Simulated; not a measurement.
**Tetragonal deformation path in KF**

Theory: DFT r2SCAN, scalar-relativistic, plane waves, PAW. Cutoff 500 eV, Γ-centred 8×8×8 k-points, Gaussian smearing of 0.05 eV. No spin polarisation. Energies are free energies at this smearing, counted from the undisturbed cell; pressure is positive in compression.

The undisturbed cell (as given, not relaxed at this level; it stands at -0.5 GPa):

```
K F
1.0
     0.00000    2.67350    2.67350
     2.67350    0.00000    2.67350
     2.67350    2.67350    0.00000
K F
1 1
Direct
  0.00000 0.00000 0.00000
  0.50000 0.50000 0.50000
```

At fixed volume and fractional coordinates, lengths along (0.000, 0.000, 1.000) are scaled against those across it; ρ is that ratio over its starting value.

**Question.** Over the sampled range (0.650 to 1.500), is the undisturbed cell the lowest point?

**Answer.** Yes, every other sampled point lies higher.

**Question.** Does the gap on the k-mesh survive along the scan?

**Answer.** It is 6.82 eV in the undisturbed cell and stays between 3.87 and 6.82 eV.

The scan:

| ρ | ΔE (meV/atom) |
| --- | --- |
| 0.650 | 969.4 |
| 0.707 | 521.5 |
| 0.780 | 217.0 |
| 0.850 | 78.3 |
| 0.920 | 17.9 |
| 0.960 | 4.0 |
| 1.000 | 0.0 |
| 1.050 | 5.1 |
| 1.100 | 18.7 |
| 1.200 | 64.6 |
| 1.300 | 131.4 |
| 1.414 | 231.4 |
| 1.500 | 324.1 |

Timing: 13 of the runs behind this (r2SCAN single point; inputs of 2 atoms) took 3 to 5.6 s of wall time each (median 4.4 s), on one thread of Arm Neoverse V1. Launch command: `dft run input.yaml --threads 1 --pin off --max-ram 2560MiB --backend cpu --events-out ev --progress --plain --runs-dir out`. The hosts were shared, so the times are rough. The program was a development build.
